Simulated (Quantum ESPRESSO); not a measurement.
Crystal: ScCd.

```
Cd Sc
1.0
     3.52626    0.00000    0.00000
     0.00000    3.52626    0.00000
     0.00000    0.00000    3.52626
Cd Sc
1 1
Direct
  0.00000 0.00000 0.00000
  0.50000 0.50000 0.50000
```

The cell comes from a database or a generator and needn't be the stable form of this composition.

- Program: Quantum ESPRESSO 7.5
- Task: single point
- Functional: PBE
- Potentials or basis: SSSP 1.3 efficiency PBE
- Cutoff: 816 eV
- Density cutoff: 6531 eV
- k mesh: 8 × 8 × 8
- Occupations: fermi-dirac, width 0.05 eV
- Spin: no spin polarisation

On this cell: pressure 0.9 GPa; largest force zero by symmetry; band gap on the k mesh none (metal or under the smearing width).

The same run follows on a disturbed copy (atoms moved at random, drawn with an rms of 0.05 Å):

```
CELL_PARAMETERS angstrom
3.52626 0.00000 0.00000
0.00000 3.52626 0.00000
0.00000 0.00000 3.52626
ATOMIC_POSITIONS crystal
Cd 0.00858 0.00888 0.00529
Sc 0.50204 0.51411 0.50835
```

What does the disturbed cell give?

The energy (extrapolated to zero smearing) moves by +0.9 meV/atom; pressure 0.9 GPa; largest force 0.111 eV/Å; band gap on the k mesh none (metal or under the smearing width).

Forces in eV/Å, atoms in the order of the input:
```
Cd  -0.081  0.065  0.038
Sc   0.081 -0.065 -0.038
```

Time and hardware: of two timed runs behind this (PBE single point; inputs of 2 atoms), the shorter needed 24 s of wall time and the longer 2.3 min, on one thread of Arm Neoverse V2. Launch command of the longer: `OMP_NUM_THREADS=1 pw.x -in pw.in > pw.out`. The hosts were shared with other jobs.
